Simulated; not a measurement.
Swapping elements in the structure of Ti

Computed with an electronic-structure code, DFT PBE, scalar-relativistic, plane waves, PAW. (420 eV cutoff, 18×18×10 k-mesh, Gaussian smearing of 0.10 eV, no spin polarisation)

Starting point, cell and atoms relaxed:

```
CELL_PARAMETERS angstrom
2.93846 0.00000 0.00000
-1.46923 2.54478 0.00000
0.00000 0.00000 4.65063
ATOMIC_POSITIONS crystal
Ti 0.33333 0.66667 0.25000
Ti 0.66667 0.33333 0.75000
```

Each substitution replaces an element on all its sites; cell and atoms are then relaxed within the symmetry of the start. The crystals needn't be the stable forms of their compositions. Lengths are those of the primitive cell. Mesh and smearing follow each crystal's size and gap, and all runs are without spin polarisation.

Spin-orbit coupling is left out, which matters for the bands and energies of heavy elements.

Give the relaxed structure after Ti→Sc.

```
CELL_PARAMETERS angstrom
3.32058 0.00000 0.00000
-1.66029 2.87571 0.00000
0.00000 0.00000 5.16265
ATOMIC_POSITIONS crystal
Sc 0.33333 0.66667 0.25000
Sc 0.66667 0.33333 0.75000
```
Symmetry: P6_3/mmc, No. 194, hexagonal system. Conventional cell: a = 3.321 Å, b = 3.321 Å, c = 5.163 Å, α = 90.00°, β = 90.00°, γ = 120.00°. Sc (site symmetry -6m2) is surrounded by 12 Sc at 3.22 to 3.32 Å.

Give the relaxed structure after Ti→Ir.

```
CELL_PARAMETERS angstrom
2.74815 0.00000 0.00000
-1.37407 2.37997 0.00000
0.00000 0.00000 4.45371
ATOMIC_POSITIONS crystal
Ir 0.33333 0.66667 0.25000
Ir 0.66667 0.33333 0.75000
```
The structure is hexagonal, space group P6_3/mmc (No. 194). The conventional cell has a = 2.748 Å, b = 2.748 Å, c = 4.454 Å, α = 90.00°, β = 90.00°, γ = 120.00°. Around Ir (site symmetry -6m2) lie 12 Ir at 2.73 to 2.75 Å.

Time and hardware: 7 of the runs behind this (PBE cell relaxation; inputs of 2 atoms) needed 9.6 to 36 s of wall time each (median 18 s), on one thread of various Arm Neoverse and Intel Xeon processors. Launch command: `dft run input.yaml --threads 1 --pin off --max-ram 2560MiB --backend cpu --events-out ev --progress --plain --runs-dir out`. The hosts were shared with other jobs. The program was a development build.
